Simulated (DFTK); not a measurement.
Runs of DFTK 0.8.2 on TlBr. Symmetry: Pm-3m, No. 221, cubic system. Conventional cell: a = 3.980 Å, b = 3.980 Å, c = 3.980 Å, α = 90.00°, β = 90.00°, γ = 90.00°. Around Tl (site symmetry m-3m) lie 8 Br at 3.45 Å. Br (site symmetry m-3m) is surrounded by 8 Tl at 3.45 Å. 

| task | level | potentials or basis | gap on the mesh (eV) | pressure (GPa) | V0 of scaled cells (Å³/atom) | B0 (GPa) |
| --- | --- | --- | --- | --- | --- | --- |
| single point | PBE | dojo.nc.sr.pbe.v0_4_1.standard.upf (PBE) | 2.30 | 1.2 | - | - |
| equation of state | PBE | dojo.nc.sr.pbe.v0_4_1.standard.upf (PBE) | - | - | 33.23 | 20 |
| single point | PBEsol | dojo.nc.sr.pbesol.v0_4_1.standard.upf (PBEsol) | (b) | -1.2 | - | - |
| equation of state | PBEsol | dojo.nc.sr.pbesol.v0_4_1.standard.upf (PBEsol) | - | - | 29.96 | (a) |

Alike in all rows: no spin polarisation; cell as given; k mesh 7 × 7 × 7; cutoff (eV) 1007; smearing fermi-dirac 0.05 eV.

Question: Fill in the values left out.

Answer: (a) 27; (b) 2.19.

Caveats: spin-orbit coupling is left out, which as a rule narrows the gap of such compounds by several tenths of an eV (some runs); an odd mesh through Γ misses points on the zone boundary, where band edges often lie (some runs).

A k mesh can miss the band edges, and the runs leave out spin-orbit coupling on Br, Tl.

Wall times with 2 atoms in the input: PBE single point, 87 s; PBEsol single point, 1.8 min; PBE equation of state, 7.9 min; PBEsol equation of state, 19 min. They ran on one thread of various AMD EPYC and Intel Xeon processors. Launch command: `julia --threads=1 run.jl`. Each time covers all that its run computed. The hosts were shared, so the times are rough.
